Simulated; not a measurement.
Born–Oppenheimer molecular dynamics of a 22-atom Hf2Al4C5 cell at 12.91 Å³/atom, computed with an electronic-structure code: Langevin thermostat at 4200 K, 130 steps of 2.0 fs, friction 0.03 1/fs. The run is short and the cell small, so it isn't an equilibrium average.

```yaml
crystal:
  lattice:
    - [6.636077, 0.113117, -0.012467]
    - [0.113117, 6.603146, -0.054315]
    - [-0.012467, -0.054315, 6.482592]
  atoms:
    - { symbol: Hf, position: [0.4036784927, 0.4328812224, 0.1978522358] }
    - { symbol: Hf, position: [0.373128054, 0.8722523615, 0.9838916926] }
    - { symbol: Hf, position: [0.7100178579, 0.6849181558, 0.004354323] }
    - { symbol: Hf, position: [0.7659234196, 0.2867211026, 0.4754506212] }
    - { symbol: Al, position: [0.0685487268, 0.2835809446, 0.1171269961] }
    - { symbol: Al, position: [0.9956062623, 0.9365339689, 0.3137824015] }
    - { symbol: Al, position: [0.8015619768, 0.6818521933, 0.560492905] }
    - { symbol: Al, position: [0.0360477057, 0.0309098481, 0.708486155] }
    - { symbol: Al, position: [0.0836148728, 0.455486387, 0.5549752524] }
    - { symbol: Al, position: [0.5038901578, 0.5244657264, 0.7259792391] }
    - { symbol: Al, position: [0.4109412253, 0.0655563203, 0.5348524756] }
    - { symbol: Al, position: [0.6746247078, 0.2671955734, 0.8740714306] }
    - { symbol: C, position: [0.6108558083, 0.0782886716, 0.2607669124] }
    - { symbol: C, position: [0.9661768677, 0.5905206875, 0.2048118946] }
    - { symbol: C, position: [0.3679716058, 0.7759656772, 0.5358487394] }
    - { symbol: C, position: [0.10104702, 0.5452166738, 0.8574626912] }
    - { symbol: C, position: [0.1504043118, 0.6126639903, 0.3099872551] }
    - { symbol: C, position: [0.1807869594, 0.7642234069, 0.4511536928] }
    - { symbol: C, position: [0.7448409937, 0.9706263198, 0.8097465001] }
    - { symbol: C, position: [0.9680895961, 0.3652506275, 0.865738905] }
    - { symbol: C, position: [0.7948128191, 0.0165272535, 0.1369891937] }
    - { symbol: C, position: [0.1373869675, 0.1798390615, 0.3878645579] }
  symmetry: { detect: false }
basis:
  ecutwfc: 420
  xc_grid: 1
kpoints:
  mp_grid: { grid: [1, 1, 1], shift: [0.25, 0.25, 0.25] }
hamiltonian:
  xc: pbe
scf:
  occupations: { method: fermi_dirac, width: 0.3619 }
  lower_state_search: "off"
  convergence: { dr2_threshold: 1.0e-05 }
output:
  forces: true
  stress: true
md:
  timestep: 2.0
  n_steps: 130
  ensemble: nvt_langevin
  friction: 0.03
  temperature: 4200.0
  initial_velocities: maxwell_boltzmann
  seed: 12527
```

```bash
dft run input.yaml --threads 2 --pin off --max-ram 5120MiB --backend cpu --events-out ev --progress --plain --runs-dir out
```

Level of theory: DFT PBE, scalar-relativistic, plane waves, PAW.

5 frames, positions in Å (not wrapped into the cell) and forces in eV/Å:

```xyz
22
Lattice="6.636 0.113 -0.012 0.113 6.603 -0.054 -0.012 -0.054 6.483" Properties=species:S:1:pos:R:3:forces:R:3 pbc="T T T" time_fs=0.0 temperature_K=4009 free_energy_over_first_frame_eV=0.000
Hf    2.725    2.893    1.254    2.200   -1.240    0.860
Hf    2.563    5.748    6.326   -2.240    2.470   -0.490
Hf    4.789    4.603   -0.018    6.210   -0.120    2.110
Hf    5.109    1.954    3.057   -0.410   -1.870   -1.270
Al    0.486    1.874    0.743   -1.800   -1.680   -0.030
Al    6.709    6.280    1.971    0.290   -0.550   -0.440
Al    5.389    4.563    3.586   -1.460    2.810    0.000
Al    0.234    0.170    4.591   -0.330    0.070    1.310
Al    0.599    2.987    3.572    3.700   -1.350    1.720
Al    3.394    3.481    4.671   -5.090    1.260   -3.270
Al    2.728    0.450    3.459    0.490    0.830   -0.940
Al    4.496    1.793    5.643    1.340   -3.300    2.440
C     4.059    0.572    1.679   -0.740   -0.320   -2.520
C     6.476    3.997    1.284   -0.580   -0.340    0.780
C     2.523    5.136    3.427    1.960   -0.110    2.830
C     0.722    3.565    5.528   -0.240   -1.110   -0.340
C     1.064    4.046    1.974   -0.810   -0.130   -3.040
C     1.281    5.042    2.881    1.320    0.880    1.710
C     5.043    6.449    5.187   -0.370   -0.440   -0.040
C     6.455    2.474    5.580   -0.460    1.360   -3.130
C     5.275    0.192    0.877   -3.480    1.750   -0.550
C     0.927    1.182    2.503    0.490    1.140    2.300
22
Lattice="6.636 0.113 -0.012 0.113 6.603 -0.054 -0.012 -0.054 6.483" Properties=species:S:1:pos:R:3:forces:R:3 pbc="T T T" time_fs=64.0 temperature_K=4707 free_energy_over_first_frame_eV=-0.024
Hf    2.850    2.814    1.053    3.170   -0.150   -0.460
Hf    2.484    6.116    6.086   -2.010   -0.050    5.120
Hf    4.744    5.043    0.280    0.670   -5.760   -2.440
Hf    5.263    1.637    2.914   -0.080    0.600   -0.250
Al    0.511    2.064    0.922   -1.350   -0.100    1.930
Al    6.771    5.610    1.974    3.050   -0.250   -0.460
Al    5.262    4.673    3.797   -1.830    2.000    0.120
Al    0.914    1.204    5.116   -1.290    1.680   -2.590
Al    1.362    3.391    3.224   -0.990    0.510    0.160
Al    3.433    2.506    4.618   -2.280    2.610    0.400
Al    2.786    0.126    3.909    0.500    1.920   -5.910
Al    5.061    1.205    5.918    1.840    1.960    1.840
C     4.125    0.727    1.061   -3.090    1.210    1.640
C     5.788    3.739    2.184   -0.260    0.170   -0.280
C     2.493    4.846    4.393   -2.370   -1.920   -2.760
C    -0.931    3.163    4.922   -0.880   -0.600   -0.110
C     1.674    4.625    0.789    0.140   -1.200    1.960
C     1.272    5.681    3.647    0.930   -2.390    1.990
C     4.456    6.496    4.873    1.560   -2.900   -2.690
C     6.105    3.121    6.161    0.500   -0.930    0.460
C     5.277    0.007    1.269    2.000    2.900    1.680
C     0.654    1.033    2.834    2.080    0.690    0.660
22
Lattice="6.636 0.113 -0.012 0.113 6.603 -0.054 -0.012 -0.054 6.483" Properties=species:S:1:pos:R:3:forces:R:3 pbc="T T T" time_fs=130.0 temperature_K=5230 free_energy_over_first_frame_eV=-1.735
Hf    2.931    2.783    0.939    1.620    0.120    3.650
Hf    2.310    6.116    6.085    0.350    1.080   -0.210
Hf    4.929    4.783    0.415   -0.620   -4.900   -3.850
Hf    4.987    1.482    2.981    1.610    1.670    0.350
Al    0.428    1.804    1.219   -0.810    0.610    0.020
Al    7.286    5.826    1.653    0.210   -0.470    0.880
Al    5.565    5.429    3.773    1.330   -1.930    0.050
Al    1.499    1.915    5.377   -1.740    1.230   -0.430
Al    1.352    3.502    3.193   -1.940   -1.790   -6.450
Al    3.482    3.016    4.765   -0.130    1.820   -1.400
Al    3.204   -0.641    2.739   -2.900   -1.510    1.560
Al    4.990    0.922    5.925   -0.450   -0.260   -1.030
C     3.729    0.629    1.455    0.410   -0.320   -2.660
C     5.167    3.393    1.948   -0.140   -1.560    1.220
C     1.743    4.216    4.648    1.390    2.200    7.000
C    -1.358    2.702    5.186    1.230    0.550    0.610
C     1.790    4.155   -0.370    0.650   -1.420   -1.380
C     0.434    7.437    4.182   -1.290   -0.520    2.160
C     4.110    5.937    4.934    0.780    0.580   -1.390
C     6.539    3.040    5.729   -3.940   -0.410    0.800
C     5.421   -0.121    0.938    2.610    7.100    3.240
C     1.058    0.264    3.361    1.780   -1.860   -2.760
22
Lattice="6.636 0.113 -0.012 0.113 6.603 -0.054 -0.012 -0.054 6.483" Properties=species:S:1:pos:R:3:forces:R:3 pbc="T T T" time_fs=196.0 temperature_K=4192 free_energy_over_first_frame_eV=-1.641
Hf    2.719    2.783    0.861    0.620   -3.580    2.910
Hf    2.436    6.170    5.809   -0.210    0.590    0.280
Hf    4.885    4.495    0.514    0.040    0.800    1.430
Hf    4.525    1.491    3.129    0.170   -2.020    1.770
Al   -0.167    1.826    1.651    2.910   -2.870   -4.800
Al    7.633    5.284    1.263   -1.250   -0.130    0.200
Al    6.045    5.012    3.465   -0.380    0.280    0.650
Al    0.955    2.421    5.338   -1.410   -1.030    4.860
Al    1.364    2.685    3.297    1.270    2.530   -5.720
Al    3.548    3.622    4.286    3.590   -1.610   -0.580
Al    2.778   -1.220    3.083    2.290    1.150   -4.060
Al    5.016    0.265    5.801    0.820   -0.200    1.320
C     3.918    0.216    1.438   -0.740   -1.240   -1.930
C     5.759    3.280    2.570   -2.060    3.100    1.520
C     1.589    4.577    4.277   -0.810   -1.560    1.340
C    -1.478    1.897    5.150   -0.180    2.020    0.550
C     2.548    3.876   -0.731   -2.920    2.320    1.340
C     0.777    7.526    3.394    0.980   -1.550    1.250
C     4.305    5.627    4.547    1.570   -1.560   -0.800
C     5.776    2.714    6.197    0.000   -1.640   -1.220
C     5.396   -0.117    1.453   -0.390    1.740    0.100
C     1.712    0.016    3.830   -3.900    4.430   -0.410
22
Lattice="6.636 0.113 -0.012 0.113 6.603 -0.054 -0.012 -0.054 6.483" Properties=species:S:1:pos:R:3:forces:R:3 pbc="T T T" time_fs=260.0 temperature_K=4263 free_energy_over_first_frame_eV=0.318
Hf    2.669    2.538    0.627    2.360    0.010    1.510
Hf    2.538    6.222    5.833    0.490   -1.150   -0.470
Hf    5.142    4.313    0.694   -6.050   -1.150    0.340
Hf    4.676    1.625    3.253   -0.570    2.100   -2.170
Al    0.400    0.462    1.772   -0.620    1.700   -0.420
Al    7.247    4.754    0.964    7.650    1.630    1.190
Al    6.567    5.161    3.220   -1.670    0.560    1.990
Al    0.870    1.640    5.534   -1.360   -0.640   -0.860
Al    1.566    3.234    3.123    2.170   -1.990   -0.510
Al    3.731    4.157    4.578   -0.120   -3.230    0.990
Al    2.801   -0.197    2.385   -0.720   -1.000    0.550
Al    5.272    0.101    5.212   -0.240   -3.250    0.130
C     4.279    0.926    0.294   -7.300    3.380    0.350
C     6.580    3.146    2.122   -2.130   -0.010    0.050
C     1.714    3.967    4.879   -0.170    0.500    1.000
C    -1.925    2.540    5.714   -9.870    6.480   -5.120
C     1.031    3.506   -0.428    0.630    2.120   -1.560
C    -0.090    7.256    3.840    4.150   -0.740   -1.820
C     4.179    5.682    3.762    1.630    3.610   -1.350
C     5.686    2.083    6.080    8.500   -3.000    2.530
C     5.160    0.123    0.650    4.590   -5.700    4.010
C     1.364    0.469    4.010   -1.320   -0.220   -0.370
```

Over the second half the temperature averages 4426 K and the pressure (kinetic part included, positive in compression) 16.0 GPa. Mean square displacements at the end: Al 2.36 Å², C 3.53 Å², Hf 0.51 Å² (from the start of this run, the atoms' common shift taken off).

One k point is coarse for so small a cell, so forces and above all the pressure are rough.

It took 3.8 min on 2 threads of Arm Neoverse V2, with other jobs on the host, peak memory 0.5 GiB.